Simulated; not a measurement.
MgSe under changes of volume

One of the cells (20.246 Å³/atom); the others are scaled copies at fixed shape and fractional positions:

```xyz
2
Lattice="0.0000 2.7255 2.7255 2.7255 0.0000 2.7255 2.7255 2.7255 0.0000" Properties=species:S:1:pos:R:3 pbc="T T T"
Se    2.7255    2.7255    2.7255
Mg    0.0000    0.0000    0.0000
```

```yaml
Program: an electronic-structure code
Functional: LDA
Potentials_or_basis: all-electron LAPW, scalar-relativistic
Cutoff: 192 eV (chosen from the basis error)
Basis_error_allowed: 0.001 eV/atom
k_mesh: 8 × 8 × 8
Occupations: fermi-dirac, width 0.05 eV
Spin: no spin polarisation
```

```tsv
volume (Å³/atom)	energy over the lowest point (meV/atom)	pressure (GPa)	gap on the mesh (eV)
19.031	3.41	2.2	1.76
19.436	0.00	0.6	1.73
19.841	?	?	?
20.246	4.09	-2.1	1.66
20.651	10.86	-3.2	1.63
21.056	20.40	-4.3	1.60
21.461	32.40	-5.2	1.57
```

Question: What does the run at 19.841 Å³/atom give?

Answer: Energy over the lowest point 0.34 meV/atom; pressure -0.8 GPa; gap on the mesh 1.70 eV.

Worked out: A Birch-Murnaghan fit of order 3 (a polynomial in V^(-2/3)) to the other rows has its minimum at 19.60 Å³/atom with B0 = V·E''(V) = 69 GPa and B' = 4.1. It gives 0.35 meV/atom at 19.841 Å³/atom, against the run's 0.34, and -dE/dV = -0.8 GPa, against -0.8. A straight line through the other rows of the gap, of slope -1.6 eV per unit of ln V, gives 1.69 eV, against the run's 1.70.

Energies are extrapolated to zero smearing.

A mesh can miss the band edges. Spin-orbit coupling on Se is left out.

Time and hardware: 7 timed runs behind this (LDA single point; inputs of 2 atoms) took 1.4 to 1.6 s of wall time each (median 1.4 s), on one thread of AMD EPYC 9R45 (Zen 5). Launch command: `dft run input.yaml --threads 1 --pin off --max-ram 3072MiB --backend cpu --events-out ev --progress --plain --runs-dir out`. The hosts were shared, and the program was a development build.
